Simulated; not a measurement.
Crystal: Re.

```
Re
1.0
     2.76639    0.00000    0.00000
    -1.38319    2.39576    0.00000
     0.00000    0.00000    8.93885
Re
4
Direct
  0.66667 0.33333 0.75000
  0.00000 0.00000 0.50000
  0.33333 0.66667 0.25000
  0.00000 0.00000 0.00000
```

Base run:

```yaml
Program: an electronic-structure code
Functional: LDA
Potentials_or_basis: all-electron LAPW, scalar-relativistic
Cutoff: 257 eV
Density_cutoff: 1030 eV
Basis_error_allowed: 0.002 eV/atom
k_mesh: 11 × 11 × 3
Occupations: fermi-dirac, width 0.05 eV
Spin: no spin polarisation
```

Its results: pressure -12.5 GPa.

Task: The run is repeated on the same cell with these changes: functional from LDA to r2SCAN. What comes out?

Result: Pressure -3.1 GPa.

Not every run made on this cell is shown here.

Wall-clock times with 4 atoms in the input: LDA band structure, 46 s; r2SCAN band structure, 53 s. They ran on 2 threads of Arm Neoverse V2. This isn't a like-for-like benchmark. The hosts were shared with other jobs. The program was a development build.
